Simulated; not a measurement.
# NaI: stiffness from a series of strains

```yaml
crystal:
  lattice:
    - [0.00000, 3.23640, 3.23640]
    - [3.23640, 0.00000, 3.23640]
    - [3.23640, 3.23640, 0.00000]
  atoms:
    - { symbol: Na, position: [0.00000, 0.00000, 0.00000] }
    - { symbol: I, position: [0.50000, 0.50000, 0.50000] }
```

Atoms are numbered in the order listed.

Conventional cell: a = 6.473 Å, b = 6.473 Å, c = 6.473 Å, α = 90.00°, β = 90.00°, γ = 90.00°. Around Na (atom 1) lie 6 I at 3.24 Å. I (atom 2) has 6 Na at 3.24 Å as nearest neighbours.

The cell is COD entry 9008681, as deposited and not checked against the literature; nothing was relaxed.

No spin–orbit coupling, which matters for the heavy atoms here.

Theory: DFT, LDA, all-electron LAPW, scalar-relativistic.

Settings: a Γ-centred 8×8×8 k mesh, Fermi–Dirac smearing of 0.02 eV, basis error target 1 meV/atom, no spin polarisation.

The strain is applied along the Cartesian axes of the cell as listed (γ is the engineering shear, twice εxy = εyz = εzx). Fractional coordinates are held (clamped ions).

σ is the change of stress from the unstrained cell, whose pressure is -1.64 GPa (positive in compression); in σ tension is positive, so slopes are stress–strain coefficients at that pressure.

Only quantities that a quadratic follows smoothly over the whole series are listed; rougher ones are left out.

```tsv
γ	σxy (GPa)
-0.0200	-0.13
-0.0100	-0.07
0.0000	0.00
0.0200	0.14
```

Task: Fit the series and read off the stiffness at zero strain.

Result: Least-squares fits y = p0 + p1 x + p2 x² to the rows give σxy (GPa): p1 = 6.78, p2 = 16. So C44 (clamped ions) = 7 GPa.

Task: One run, at γ = 0.0100, is withheld. Predict its row.

Result: The fits give 0.07; the run gave 0.07.

Timing: 5 timed runs behind this (inputs of 2 atoms) took 6.7 to 10 s of wall time each (median 8.5 s), on one thread of Arm Neoverse V2. Launch command: `dft run input.yaml --threads 1 --pin off --max-ram 3072MiB --backend cpu --events-out ev --progress --plain --runs-dir out`. The hosts were shared with other jobs. The program was a development build.
